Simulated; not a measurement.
An elastic constant from a strain scan in RbCl

Theory: DFT r2SCAN, scalar-relativistic, plane waves, PAW. Cutoff 500 eV, Γ-centred 6×6×6 k-points, Gaussian smearing of 0.05 eV. No spin polarisation. Energies are free energies at this smearing, counted from the undisturbed cell; pressure is positive in compression.

Reference structure (as given, not relaxed at this level; it stands at -0.1 GPa; this CsCl-type form isn't the usual structure):

```
Rb Cl
1.0
     3.93597    0.00000    0.00000
     0.00000    3.93597    0.00000
     0.00000    0.00000    3.93597
Rb Cl
1 1
Direct
  0.00000 0.00000 0.00000
  0.50000 0.50000 0.50000
```

The cell is strained by ε times the Voigt pattern (0, 1, 0, 0, 0, 0) (xx, yy, zz, yz, xz, xy; engineering shear) with fractional coordinates fixed. The cell holds 2 atoms in V0 = 60.98 Å³. The stress column is τ = (1/V0) dE/dε, got from the stress tensor σ (compression positive) at each point as −det(1 + εP) σ : P(1 + εP)⁻¹, with P the pattern as a tensor.

```
      ε  ΔE (meV/atom)  τ (GPa)
-0.0200          1.547   -0.880
-0.0150          0.824   -0.638
-0.0100          0.328   -0.403
-0.0050          0.057   -0.173
 0.0000          0.000    0.052
 0.0050          0.152    0.272
 0.0100          0.513    0.488
 0.0150          1.080    0.699
 0.0175          1.437    0.803
 0.0200              ?        ?
```

**Question.** Which combination of elastic constants does this scan measure, and how large is it?

**Answer.** For small ε, τ = τ0 + Kε with K = pᵀCp, which for this pattern is C11 in the cubic axes. The parabola through τ at ε = -0.0050, 0 and 0.0050 has slope K = 45 GPa at zero. The energies per cell, E = NΔE, of the wider pair ε = ±0.0150 give K = 2[E(ε₊)/ε₊ − E(ε₋)/ε₋]/[(ε₊ − ε₋)V0] = 44 GPa, in agreement.

**Question.** Predict the withheld row at ε = 0.0200 from the harmonic law, and compare.

**Answer.** ΔE = V0(τ0 ε + Kε²/2)/N = 1.893 meV/atom and τ = 0.94 GPa. The calculation gives 1.842 meV/atom and 0.91 GPa, a miss of 2.7 % of the harmonic energy, so the harmonic law still holds here.

Timing: 10 of the runs behind this (r2SCAN single point; inputs of 2 atoms) needed 3.3 to 5.8 s of wall time each (median 5.6 s), on one thread (processor not recorded). Launch command: `dft run input.yaml --threads 1 --pin off --max-ram 1228MiB --backend cpu --events-out ev --progress --plain --runs-dir out`. The program was a development build.
